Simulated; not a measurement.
Relaxed sheet of TaS2:

```xyz
3
Lattice="3.3435 0.0000 0.0000 -1.6718 2.8956 0.0000 0.0000 0.0000 32.1803" Properties=species:S:1:pos:R:3 pbc="T T F"
S     1.6718    0.9652   14.5476
Ta    0.0000    0.0000   16.0902
S     0.0000    1.9304   17.6327
```

Method: DFT PBE+D3(BJ), scalar-relativistic, plane waves, PAW. Cutoff 420 eV; k points 15×15×1 on the computed 3-atom cell (Γ-centred); Gaussian smearing, width 0.10 eV; no spin polarisation. The sheet is isolated along c (Coulomb cut-off).

Atoms relax at each strain; stress is positive in compression. Unstrained: gap none (metal or semimetal), thickness 3.085 Å.

Task: How does it respond to strain along y (x held) of -2, +2, +5 %?

Result:
```
strain (%)  ΔE (meV/cell)  σxx (N/m)  σyy (N/m) gap thickness (Å)
        -2           13.4       0.46       2.26  none (metal or semimetal)          3.112
        +2           12.5      -0.38      -1.93  none (metal or semimetal)          3.055
        +5           70.6      -1.00      -4.32  none (metal or semimetal)          3.012
```

Spin-orbit coupling is left out, which matters for the bands of heavy elements. Spin polarisation was left out, and a magnetic state may lie lower.

Wall-clock times with 3 atoms in the input, where recorded: PBE+D3(BJ) cell relaxation (2 runs), 29 to 37 s each; PBE+D3(BJ) relaxation (3 runs), 70 s to 1.7 min each. They ran on one thread of Arm Neoverse V2 (where recorded). Each time covers all that its run computed. Some hosts were shared, so the times are rough. The program was a development build.
